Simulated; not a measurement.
# CrB2 (P6/mmm): notebook

The runs below take CrB2 through relaxation of cell and atoms, with RPBE+D3(BJ), BLYP+D3(BJ), BLYP+D4.

All numbers are computed with an electronic-structure code; they aren't measurements. Logs are shortened: lines on timing, memory, paths and dates and some standing lists are left out, and cuts for length are marked.

**1. The structure**

The structure is hexagonal, space group P6/mmm (No. 191). The conventional cell has a = 2.970 Å, b = 2.970 Å, c = 3.070 Å, α = 90.00°, β = 90.00°, γ = 120.00°. Cr (site symmetry 6/mmm) is surrounded by 12 B at 2.30 Å. B (site symmetry -6m2) is surrounded by 3 B at 1.71 Å.

**2. Relaxation of cell and atoms, RPBE+D3(BJ), collinear spin, ferromagnetic start**

input.yaml reads:

```yaml
crystal:
  lattice:
    - [2.97, 0.0, 0.0]
    - [-1.485, 2.5720954492, 0.0]
    - [0.0, 0.0, 3.07]
  atoms:
    - { symbol: Cr, position: [0.0, 0.0, 0.0], spin: 3.0 }
    - { symbol: B, position: [0.6666666667, 0.3333333333, 0.5] }
    - { symbol: B, position: [0.3333333333, 0.6666666667, 0.5] }
hamiltonian:
  xc: rpbe
  pseudopotentials: { kind: paw }
  dispersion: d3bj
magnetization:
  spin_polarized: true
kpoints:
  mp_grid: { grid: [10, 10, 9] }
scf:
  occupations: { method: fermi_dirac, width: 0.05 }
output:
  forces: true
  stress: true
  write_density: true
  write_potential: true
  elf: true
  volumetric_format: npy
relax:
  f_tol: 0.01
  max_steps: 40
  cell: { stress_tol: 0.05 }
```

Potentials or basis: built-in PAW.

The run is started by

```sh
$ dft run input.yaml --threads 2 --pin off --max-ram 5632MiB --backend cpu --events-out ev --progress --plain --runs-dir out
```

Log:

```text
Warning: RAYON_NUM_THREADS=2 ignored (pool sized by the plan → 2); use --threads N
Engine: dft, x86_64-unknown-linux-gnu
Pseudopotentials: kind: paw
Pseudopotential: Cr, paw, valence charge 14, recommended cutoff 420 eV (normal), Cr.paw
Pseudopotential: B, paw, valence charge 3, recommended cutoff 420 eV (normal), B.paw
Functional definition: RPBE
  parameter kappa = 0.804
  parameter beta = 0.06672455060314922
  exchange = rpbe_x(kappa = kappa, mu = beta*pi^2/3)
  correlation = pbe_c(beta = beta)
Crystal: 3 atoms, lattice volume = 23.452 Å³
Basis set: ecut = 420 eV, 443 PW (Γ), exchange–correlation on 40×40×48 points (8 copies of the dense FFT grid, shifted against one another)
Bands: 16, of which v1, the nominal top of the filled ones, is band 10 counted from 1 (9 counted from 0)
Symmetry: 24 space group operations
Space group: P6/mmm (ITA 191), of the structure as read, at distance tolerance 2.9e-5 Å
Magnetic group: BNS 191.233 (UNI 1463), of the structure as read, at distance tolerance 2.9e-5 Å
k-points: 70 of 900
Non-local potential: Cr, projectors of the file, l = 0: 3, l = 1: 2, l = 2: 3, l = 3: 1
Non-local potential: B, projectors of the file, l = 0: 2, l = 1: 2, l = 2: 1
PAW form: soft (Blöchl's): semilocal exchange-correlation on the pseudo side does not see the compensation charge
PAW frozen core: Cr, regenerated for the run's functional, and the local potential with it (the file was generated under x = pbe(κ = 0.804, μ = 0.2195149727645171), c = pbe(β = 0.06672455060314922))
PAW frozen core: B, regenerated for the run's functional, and the local potential with it (the file was generated under x = pbe(κ = 0.804, μ = 0.2195149727645171), c = pbe(β = 0.06672455060314922))
PAW one-centre angular grid: Cr, 590 points (default); XC on 64 Gauss nodes
PAW one-centre angular grid: B, 110 points (default); XC on 64 Gauss nodes
Initial density: superposition of atomic densities (chi_scale 0.1, normalization cell)
Starting moments: Σ|m| = 3 μB on 1 of 3 sites
Initial wavefunctions: pseudopotential atomic-orbital guess
Functional: x = rpbe, c = pbe(β = 0.06672455060314922)
SCF iter   1: F=—  HF=-3705.459483 eV  |F-HF|=—  |Δ(HF+E_count)|=         —  Δρ=1.68e-1 (↑1.68e-1 ↓7.96e-2)  dr2=1.78e1  dr2_m=6.60e-1  M=1.870 μB ∫|m|=1.953 μB  β_m=0.30  ethr=3.10e-3  ⟨swp⟩=4.1  Hψ=9684  notcnv=0
Mixer restart at iter 1: flushing history
preconditioner: auto → none  [metal: Δε(μ)=0.006 eV  Ē_g=11.239 eV  σ=0.050 eV  W_gap=0.03  n_scr=8 (ndim 8)  ℏωp=26.6 eV  f_vac=0.000  D(μ)=1.63/eV (n_scr^D=20)  sad-step TF]
SCF iter   2: F=—  HF=-3702.771579 eV  |F-HF|=—  |Δ(HF+E_count)|=    2.69e0  Δρ=8.06e-2 (↑8.06e-2 ↓4.85e-2)  dr2=5.52e0  dr2_m=1.52e-1  M=1.910 μB ∫|m|=2.047 μB  β_m=0.44  ethr=3.10e-3  ⟨swp⟩=3.0  Hψ=5623  notcnv=0  defer=123
SCF iter   3: F=—  HF=-3701.178968 eV  |F-HF|=—  |Δ(HF+E_count)|=    1.59e0  Δρ=2.51e-2 (↑2.51e-2 ↓1.93e-2)  dr2=1.85e-1  dr2_m=1.41e-2  M=1.891 μB ∫|m|=2.127 μB  β_m=0.53  ethr=3.10e-3  ⟨swp⟩=3.1  Hψ=5200  notcnv=0  defer=116
SCF iter   4: F=—  HF=-3701.497669 eV  |F-HF|=—  |Δ(HF+E_count)|=         —  Δρ=2.51e-2 (↑2.31e-2 ↓2.51e-2)  dr2=4.70e-3  dr2_m=1.22e-1  M=1.586 μB ∫|m|=1.758 μB  β_m=0.53  ethr=9.23e-4  ⟨swp⟩=2.1  Hψ=5385  notcnv=0  defer=103
Mixer restart at iter 4: flushing history
SCF iter   5: F=—  HF=-3701.530425 eV  |F-HF|=—  |Δ(HF+E_count)|=   3.28e-2  Δρ=1.76e-2 (↑1.26e-2 ↓1.76e-2)  dr2=9.11e-3  dr2_m=4.80e-2  M=1.531 μB ∫|m|=1.697 μB  β_m=0.76  ethr=2.35e-5  ⟨swp⟩=2.3  Hψ=4137  notcnv=0  defer=105
SCF iter   6: F=—  HF=-3701.590996 eV  |F-HF|=—  |Δ(HF+E_count)|=   6.06e-2  Δρ=2.67e-2 (↑2.67e-2 ↓4.12e-3)  dr2=1.65e-1  dr2_m=4.32e-2  M=1.325 μB ∫|m|=1.434 μB  β_m=0.43  ethr=2.35e-5  ⟨swp⟩=2.9  Hψ=4958  notcnv=0  defer=105  recentre
SCF iter   7: F=—  HF=-3701.557060 eV  |F-HF|=—  |Δ(HF+E_count)|=   3.39e-2  Δρ=6.21e-3 (↑6.21e-3 ↓5.46e-3)  dr2=1.84e-4  dr2_m=7.22e-3  M=1.376 μB ∫|m|=1.508 μB  β_m=0.76  ethr=2.35e-5  ⟨swp⟩=2.2  Hψ=5549  notcnv=0  defer=88
SCF iter   8: F=—  HF=-3701.556013 eV  |F-HF|=—  |Δ(HF+E_count)|=   1.05e-3  Δρ=2.66e-3 (↑1.94e-3 ↓2.66e-3)  dr2=4.85e-3  dr2_m=1.20e-4  M=1.306 μB ∫|m|=1.409 μB  β_m=0.79  ethr=9.22e-7  ⟨swp⟩=2.4  Hψ=4202  notcnv=0  defer=88
SCF iter   9: F=—  HF=-3701.556736 eV  |F-HF|=—  |Δ(HF+E_count)|=   7.22e-4  Δρ=6.44e-4 (↑6.44e-4 ↓1.84e-4)  dr2=5.90e-5  dr2_m=3.62e-5  M=1.333 μB ∫|m|=1.443 μB  β_m=0.88  ethr=9.22e-7  ⟨swp⟩=2.2  Hψ=4362  notcnv=0  defer=88
SCF iter  10: F=—  HF=-3701.556732 eV  |F-HF|=—  |Δ(HF+E_count)|=   3.40e-6  Δρ=7.90e-5 (↑7.90e-5 ↓7.43e-5)  dr2=4.14e-7  dr2_m=1.19e-6  M=1.331 μB ∫|m|=1.441 μB  β_m=0.77  ethr=2.95e-7  ⟨swp⟩=2.3  Hψ=3077  notcnv=0  defer=88
SCF iter  11: F=—  HF=-3701.556732 eV  |F-HF|=—  |Δ(HF+E_count)|=   2.28e-7  Δρ=2.25e-5 (↑2.25e-5 ↓1.07e-5)  dr2=5.89e-8  dr2_m=4.89e-8  M=1.331 μB ∫|m|=1.440 μB  β_m=0.89  ethr=2.07e-9  ⟨swp⟩=2.2  Hψ=3562  notcnv=0  defer=88
SCF iter  12: F=-3701.556732 eV  HF=-3701.556732 eV  |F-HF|=9.53e-9  |Δ(HF+E_count)|=   4.17e-9  Δρ=3.69e-6 (↑3.69e-6 ↓2.54e-6)  dr2=1.10e-8  dr2_m=2.60e-10  M=1.331 μB ∫|m|=1.440 μB  ethr=2.94e-10  ⟨swp⟩=4.5  Hψ=9972  notcnv=0
SCF 1 converged in 12 iterations: F = -3701.556732 eV  dr2 = 1.10e-8
[... 133 lines left out ...]
iter 1 solved again at ethr=1.14e-9 eV; its pass at ethr=3.10e-3 eV (dr2=2.28e-7 eV) is discarded
SCF iter   1: F=—  HF=-3701.836045 eV  |F-HF|=—  |Δ(HF+E_count)|=         —  Δρ=1.89e-6 (↑1.89e-6 ↓1.09e-6)  dr2=9.46e-10  dr2_m=1.21e-10  M=0.452 μB ∫|m|=0.456 μB  β_m=0.65  ethr=1.14e-9  ⟨swp⟩=3.7  Hψ=16838  notcnv=0
preconditioner: auto → none  [metal: Δε(μ)=0.002 eV  Ē_g=10.959 eV  σ=0.050 eV  W_gap=0.01  n_scr=2 (ndim 8)  ℏωp=28.4 eV  f_vac=0.000  D(μ)=1.93/eV (n_scr^D=20)]
SCF iter   2: F=—  HF=-3701.836045 eV  |F-HF|=—  |Δ(HF+E_count)|=  1.98e-10  Δρ=9.11e-7 (↑8.06e-7 ↓9.11e-7)  dr2=4.45e-10  dr2_m=1.10e-11  M=0.452 μB ∫|m|=0.456 μB  β_m=0.39  ethr=4.73e-12  ⟨swp⟩=2.1  Hψ=3645  notcnv=0
SCF iter   3: F=—  HF=-3701.836045 eV  |F-HF|=—  |Δ(HF+E_count)|=  4.37e-11  Δρ=5.26e-7 (↑5.26e-7 ↓4.28e-7)  dr2=1.17e-11  dr2_m=2.56e-11  M=0.452 μB ∫|m|=0.456 μB  β_m=0.58  ethr=2.23e-12  ⟨swp⟩=2.4  Hψ=3615  notcnv=0
SCF iter   4: F=—  HF=-3701.836045 eV  |F-HF|=—  |Δ(HF+E_count)|=  1.23e-10  Δρ=2.51e-7 (↑1.61e-7 ↓2.51e-7)  dr2=9.20e-12  dr2_m=6.51e-12  M=0.452 μB ∫|m|=0.456 μB  β_m=0.79  ethr=1.00e-12  ⟨swp⟩=1.1  Hψ=2247  notcnv=0
SCF iter   5: F=-3701.836045 eV  HF=-3701.836045 eV  |F-HF|=2.27e-12  |Δ(HF+E_count)|=  3.23e-11  Δρ=6.55e-8 (↑6.55e-8 ↓3.10e-8)  dr2=1.42e-12  dr2_m=7.56e-14  M=0.452 μB ∫|m|=0.456 μB  ethr=1.00e-12  ⟨swp⟩=3.6  Hψ=8341  notcnv=0
SCF 11 converged in 5 iterations: F = -3701.836045 eV  dr2 = 1.42e-12
relax step  11: F+E_penalty+E_count = -3701.83604514 eV  Δ(F+E_penalty+E_count) = +1.614e-5 eV  max|allowed force component| = 1.018e-16 eV/Å  Δτ_max = 0.0000 Å  P = +0.000 GPa  Ω = 20.583 Å³  stress off target by 1.02e-3 GPa  SCF on the basis re-selected at this cell (its energy is not comparable with the rows above)  (5 SCF iters)
basis re-selected at this cell: Δ(F+E_penalty+E_count) = +1.614e-5 eV, ΔP = +0.000 GPa vs the last step (what re-selecting the basis moved, of the pressure what is left beyond the Pulay correction that the steps carried, after the strain that the cell walked since its last selection, with what the two solves' SCF thresholds leave and, on support functions, any second-order correction that the steps lacked; it is no measure of the basis error at this ecutwfc). This SCF's stress stands 1.02e-3 GPa from its target on what of the cell is left free (relax.cell.stress_tol is 5.00e-2 GPa) and its largest allowed force component is 1.02e-16 eV/Å (relax.f_tol is 1.00e-2 eV/Å): within both
SCF converged after 5 iterations
Magnetization: 0.4516 μB (10.2258 up, 9.7742 down)
Absolute magnetization: 0.4559 μB (∫|ρ↑−ρ↓|, with the PAW one-centre terms)
Spin contamination: 0.0035 ħ² per cell (⟨S²⟩ above its minimum at these occupations)
Per-site moments (μB) at R_I (Å): [(0.4021012448916114, 0.9035265484218005), (0.0015040954254189496, 0.6913395858259739), (0.001504095425418959, 0.6913395858259739)]
Free energy (F): -3701.836045 eV
Harris-Foulkes:  -3701.836045 eV  (|F-HF|=2.27e-12)
Internal energy: -3701.819720 eV  (E = F + TS)
E sigma→0 (E₀):  -3701.827883 eV
Entropy (-TS):   -0.016325 eV (-5.442 meV/atom)
Fermi energy:    19.475434 eV
--- Per-component energies (eV) ---
  E_band       = -92.504073
  E_kinetic    = 455.197138
  E_local      = -1351.585934  (includes V_loc(G=0)·N_el)
  E_nonlocal   = 101.111031
  E_hartree    = 605.184250
  E_xc         = -209.249204
  E_vxc        = -261.321275  (∫ρ·V_xc dr)
  E_paw        = -1360.413373  (= ΣΔE_a)
  E_vpaw       = -246.273903  (= ΣTr[D̂ρ^β])
  E_aug_tail   = 0.000314  (compensation charges beyond the density's cutoff)
  E_ewald      = -1937.104516
  E_disp       = -4.887499  (pairwise vdW)
  E_core_change = -0.071926  (= ΣΔE_core)
  E_smearing   = -0.016325  (= −TS)
  E_closure    = 0.000000  (closes the sum)
  Σ components = -3701.836045   (vs F -3701.836045, Δ=0.00e0)
--- Forces (eV/Å), atoms counted from 1 ---
  atom   1  Cr     0.00000000     0.00000000     0.00000000
  atom   2  B     -0.00000000    -0.00000000     0.00000000
  atom   3  B      0.00000000     0.00000000    -0.00000000
  max |Σ_I F_I| component: 1.85e-17 eV/Å
--- Stress (GPa, compression-positive) ---
       -0.000181       0.000000      -0.000000
        0.000000      -0.000181      -0.000000
       -0.000000      -0.000000       0.001021
  P = ⅓ Tr σ = 0.0002 GPa (0.002 kbar)
--- Band table (eV; the first three rows and the last of 140) ---
  k-point 0 ↑: bands = ["-53.2395", "-24.6250", "-24.4181", "-24.4181", "3.4340", "14.5070", "14.5070", "15.2097", "17.0849", "19.0174", "19.0174", "22.1944", "22.1944", "24.2827", "24.2827", "26.2819"]
  k-point 1 ↑: bands = ["-53.2369", "-24.6529", "-24.4154", "-24.4154", "3.6484", "14.3897", "14.6791", "14.6791", "17.5247", "18.5875", "18.5875", "21.8696", "21.8696", "24.9740", "24.9740", "26.1537"]
  k-point 2 ↑: bands = ["-53.2304", "-24.7231", "-24.4087", "-24.4087", "4.2643", "12.7630", "15.1879", "15.1879", "17.7636", "17.7636", "18.2755", "20.9846", "20.9846", "25.8605", "26.5398", "26.5398"]
  k-point 69 ↓: bands = ["-52.7114", "-24.3299", "-24.1098", "-24.0655", "8.7573", "9.7387", "12.0742", "14.0880", "14.4488", "20.3188", "21.3422", "22.0651", "22.6455", "22.9603", "26.0825", "30.5623"]
--- Relaxed structure (9 steps of the walk, 9 accepted, 2 SCFs on fresh bases) ---
  F+E_penalty+E_count = -3701.83604514 eV   max|allowed force component| = 1.018e-16 eV/Å   (the final SCF, on the basis selected at the relaxed cell)
  cell:  # Å, volume = 20.5833 Å³
    - [2.9028734252950574, -1.0526548265186461e-32, 5.708224861693624e-18]
    - [-1.4514367126475287, 2.5139621302762687, -2.8541124308468096e-18]
    - [5.900420985028602e-18, 2.6164588033257336e-33, 2.82050912371816]
  atoms:
    - { symbol: Cr, position: [1.4761691307812544e-34, 8.943743993482981e-35, -3.7092061506874214e-68] }
    - { symbol: B, position: [0.6666666666666666, 0.33333333333333326, 0.49999999999999994] }
    - { symbol: B, position: [0.33333333333333326, 0.6666666666666665, 0.49999999999999994] }
```

Run time: 7.3 s. Hardware: 2 threads of AMD EPYC 9R45 (Zen 5), shared host; peak memory 0.46 GiB.

What came out:

| Quantity | Value |
| --- | --- |
| Free energy | -3701.8360 eV |
| Relaxed volume | 6.86 Å³/atom |
| Relaxed cell | a = 2.903 Å, b = 2.903 Å, c = 2.821 Å, α = 90.00°, β = 90.00°, γ = 120.00° |
| Space group after relaxing (to 0.05 Å) | P6/mmm (No. 191) |
| Energy gained by relaxing | 93.1 meV/atom |
| Ionic steps | 11 |
| Pressure after relaxing | 0.0 GPa |
| Band gap on the k mesh | none (metal or under the smearing width) |
| Net moment | 0.45 μB per cell |
| Absolute moment | 0.46 μB per cell |
| Site moments | Cr +0.40; B +0.00 μB |

Step by step:
```
step  energy change (eV)  largest force (eV/Å)  volume (Å³)
   1              0.0000                0.0000        23.45
   2             -0.2129                0.0000        21.94
   3             -0.2726                0.0000        20.51
   4             -0.2781                0.0000        20.69
   5             -0.2823                0.0000        20.65
   6             -0.2827                0.0000        20.56
   7             -0.2830                0.0000        20.58
   8             -0.2830                0.0000        20.59
   9             -0.2793                0.0000        20.59
  10             -0.2793                0.0000        20.58
  11             -0.2793                0.0000        20.58
```

Final structure:
```yaml
crystal:
  lattice:
    - [2.90287, 0.00000, 0.00000]
    - [-1.45144, 2.51396, 0.00000]
    - [0.00000, 0.00000, 2.82051]
  atoms:
    - { symbol: Cr, position: [0.00000, 0.00000, 0.00000] }
    - { symbol: B, position: [0.66667, 0.33333, 0.50000] }
    - { symbol: B, position: [0.33333, 0.66667, 0.50000] }
```

Caveat: the plane-wave basis is chosen anew once the cell has moved, so the energies of steps on either side of that aren't comparable; the pressure holds a Pulay correction of +0.3 GPa for the finite cutoff; the volume moved by -12 % from the deposited cell, more than functionals usually miss; a cell with one magnetic atom can't hold antiferromagnetic order, which such compounds often take; pairwise dispersion overbinds metals, which lowers pressure and volume; the PAW data sets come from PBE, with cores solved anew for the run's functional, which leaves a small shift of forces and pressure.

**3. Relaxation of cell and atoms, BLYP+D3(BJ), collinear spin, ferromagnetic start**

input.yaml: that of step 2 with these lines changed.

```diff
@@ -10,3 +10,3 @@
 hamiltonian:
-  xc: rpbe
+  xc: blyp
   pseudopotentials: { kind: paw }
```

Potentials or basis: built-in PAW.

The run is started by

```sh
$ dft run input.yaml --threads 2 --pin off --max-ram 5632MiB --backend cpu --events-out ev --progress --plain --runs-dir out
```

Run time: 11 s. Hardware: 2 threads of Intel Xeon Platinum 8488C (Sapphire Rapids), shared host; peak memory 0.41 GiB.

Results (log left out):

* Free energy: -3700.0776 eV
* Relaxed volume: 7.46 Å³/atom
* Relaxed cell: a = 2.921 Å, b = 2.921 Å, c = 3.027 Å, α = 90.00°, β = 90.00°, γ = 120.00°
* Space group after relaxing (to 0.05 Å): P6/mmm (No. 191)
* Energy gained by relaxing: 13.4 meV/atom
* Ionic steps: 8
* Pressure after relaxing: 0.0 GPa
* Band gap on the k mesh: none (metal or under the smearing width)
* Net moment: 1.05 μB per cell
* Absolute moment: 1.09 μB per cell
* Site moments: Cr +0.98; B -0.00 μB

The path:
```tsv
step	energy change (eV)	largest force (eV/Å)	volume (Å³)
1	0.0000	0.0000	23.45
2	-0.0318	0.0000	22.88
3	-0.0418	0.0000	22.35
4	-0.0418	0.0000	22.38
5	-0.0418	0.0000	22.38
6	-0.0401	0.0000	22.38
7	-0.0401	0.0000	22.37
8	-0.0401	0.0000	22.37
```

Final structure:
```
Cr B
1.0
     2.92150    0.00000    0.00000
    -1.46075    2.53009    0.00000
     0.00000    0.00000    3.02691
Cr B
1 2
Direct
  0.00000 0.00000 0.00000
  0.66667 0.33333 0.50000
  0.33333 0.66667 0.50000
```

Levels at points of the mesh, in eV from the Fermi level:
Spin up:
```tsv
k point	band 7	band 8	band 9	band 10	band 11	band 12	band 13	band 14	band 15	band 16
(0.00, 0.00, 0.00)	-3.98	-3.74	-2.84	-0.32	-0.32	2.12	2.12	5.57	5.57	7.79
(0.00, -0.50, 0.00)	-4.20	-4.19	-3.81	-0.72	0.04	0.52	3.49	5.97	7.78	7.90
```
Spin down:
| k point | band 7 | band 8 | band 9 | band 10 | band 11 | band 12 |
| --- | --- | --- | --- | --- | --- | --- |
| (0.00, 0.00, 0.00) | -3.63 | -2.82 | -2.62 | 0.30 | 0.30 | 2.68 |
| (0.00, -0.50, 0.00) | -4.18 | -3.92 | -2.98 | -0.12 | 1.00 | 1.83 |

Caveat: the plane-wave basis is chosen anew once the cell has moved, so the energies of steps on either side of that aren't comparable; the pressure holds a Pulay correction of +0.3 GPa for the finite cutoff; a cell with one magnetic atom can't hold antiferromagnetic order, which such compounds often take; pairwise dispersion overbinds metals, which lowers pressure and volume; the PAW data sets come from PBE, with cores solved anew for the run's functional, which leaves a small shift of forces and pressure.

**4. Relaxation of cell and atoms, BLYP+D4, collinear spin, ferromagnetic start**

input.yaml: that of step 3 with these lines changed.

```diff
@@ -12,3 +12,3 @@
   pseudopotentials: { kind: paw }
-  dispersion: d3bj
+  dispersion: d4
 magnetization:
@@ -22,6 +22,2 @@
   stress: true
-  write_density: true
-  write_potential: true
-  elf: true
-  volumetric_format: npy
 relax:
```

The run is started by

```sh
$ dft run input.yaml --threads 2 --pin off --max-ram 5632MiB --backend cpu --events-out ev --progress --plain --runs-dir out
```

Wall time 12 s (2 threads of Intel Xeon Platinum 8488C (Sapphire Rapids), shared host); peak memory 0.41 GiB.

The run converged. Its results:

| Property | Result |
| --- | --- |
| Free energy | -3700.1596 eV |
| Relaxed volume | 7.42 Å³/atom |
| Relaxed cell | a = 2.922 Å, b = 2.922 Å, c = 3.010 Å, α = 90.00°, β = 90.00°, γ = 120.00° |
| Space group after relaxing (to 0.05 Å) | P6/mmm (No. 191) |
| Energy gained by relaxing | 16.1 meV/atom |
| Ionic steps | 7 |
| Pressure after relaxing | 0.0 GPa |
| Net moment | 1.02 μB per cell |
| Absolute moment | 1.06 μB per cell |
| Site moments | Cr +0.95; B -0.00 μB |

The path:
| step | energy change (eV) | largest force (eV/Å) | volume (Å³) |
| --- | --- | --- | --- |
| 1 | 0.0000 | 0.0000 | 23.45 |
| 2 | -0.0385 | 0.0000 | 22.81 |
| 3 | -0.0502 | 0.0000 | 22.22 |
| 4 | -0.0502 | 0.0000 | 22.26 |
| 5 | -0.0484 | 0.0000 | 22.26 |
| 6 | -0.0485 | 0.0000 | 22.25 |
| 7 | -0.0484 | 0.0000 | 22.25 |

Final structure:
```
Cr B
1.0
     2.92152    0.00000    0.00000
    -1.46076    2.53011    0.00000
     0.00000    0.00000    3.01020
Cr B
1 2
Direct
  0.00000 0.00000 0.00000
  0.66667 0.33333 0.50000
  0.33333 0.66667 0.50000
```

Caveat: the plane-wave basis is chosen anew once the cell has moved, so the energies of steps on either side of that aren't comparable; the pressure holds a Pulay correction of +0.3 GPa for the finite cutoff; a cell with one magnetic atom can't hold antiferromagnetic order, which such compounds often take; the PAW data sets come from PBE, with cores solved anew for the run's functional, which leaves a small shift of forces and pressure.

**5. The runs side by side**

```csv
level,gap on the mesh (eV),pressure (GPa),moment (μB),relaxed volume (Å³/atom)
RPBE+D3(BJ),none,0.0,0.45,6.86
BLYP+D3(BJ),none,0.0,1.05,7.46
BLYP+D4,-,0.0,1.02,7.42
```

Alike in all rows: task relaxation of cell and atoms; potentials or basis built-in PAW; spin collinear, ferromagnetic start; cell relaxed; k mesh 10 × 10 × 9; cutoff (eV) 420; smearing fermi-dirac 0.05 eV.

Caveats: the plane-wave basis is chosen anew once the cell has moved, so the energies of steps on either side of that aren't comparable; a cell with one magnetic atom can't hold antiferromagnetic order, which such compounds often take; the PAW data sets come from PBE, with cores solved anew for the run's functional, which leaves a small shift of forces and pressure; pairwise dispersion overbinds metals, which lowers pressure and volume (some runs); the volume moved by -12 % from the deposited cell, more than functionals usually miss (some runs).

Total energies depend on the potentials used, so only differences within one code and one set of settings carry meaning.
